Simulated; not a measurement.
## CSO: the change of energy less reference with wave cutoff

All results are calculated. One setting of a density functional single point varied, free energy counted from the run at the reference value, pressure positive in compression; periodic cell, basis, potentials, k mesh and filling as listed.

Structure of every row (space group R3m, No. 160):
```
CSO
1.0
      4.3083     0.0000     0.0000
     -0.7286     4.2463     0.0000
     -0.7286    -0.8642     4.1574
C S O
1 1 1
Direct
  0.79770 0.79770 0.79770
  0.54100 0.54100 0.54100
  0.99149 0.99149 0.99149
```

Settings of every row: functional PBEsol; dispersion none; potentials PAW; k mesh 5x5x5; k shift 0x0x0; occupations fixed; smearing width 0 eV; spin none; varied setting wave cutoff; reference wave cutoff 500 eV.

Limits: the cell comes from a prototype or a list of computed structures and needn't be the stable phase.

Limits of some rows: cutoff under the advised one (row 1, 2, 3, 4).

| row | wave cutoff (eV) | energy less reference (meV/atom) |
| --- | --- | --- |
| 1 | 250 | 844.28 |
| 2 | 300 | 216.98 |
| 3 | 350 | 46.51 |
| 4 | 400 | ? |
| 5 | 450 | 0.85 |
| 6 | 500 | 0 |

Question: what energy less reference should row 4 give?

Worked fit of energy less reference. Measure energy less reference from the row at the highest cutoff, 0.00 meV/atom, and take the logarithm of what remains: 250 → 6.74, 300 → 5.38, 350 → 3.84, 450 → -0.16. A straight line through these is ln|rest| = 15.7 − 0.03482 × cutoff, so the rest falls by a factor of e every 28.7 eV; from 4 rows that is a rough guide, not a law, and the row at the highest cutoff isn't the limit itself. At 400 eV the line gives ln|rest| = 1.772, a rest of 5.88 meV/atom, and so 0.00 + 5.88 = 5.88 meV/atom.

The calculation gave 7.68 meV/atom. The fit lies 1.80 meV/atom (23 % of the value, 0.21 % of the column's range) below it; its largest miss of a shown row is 246.88 meV/atom.

Time and hardware: 6 timed runs behind this (inputs of 3 atoms) needed 0.79 to 1.4 s of wall time each (median 0.97 s), on one thread of Intel Xeon 6975P-C (Granite Rapids). The hosts were shared, and the program was a development build.
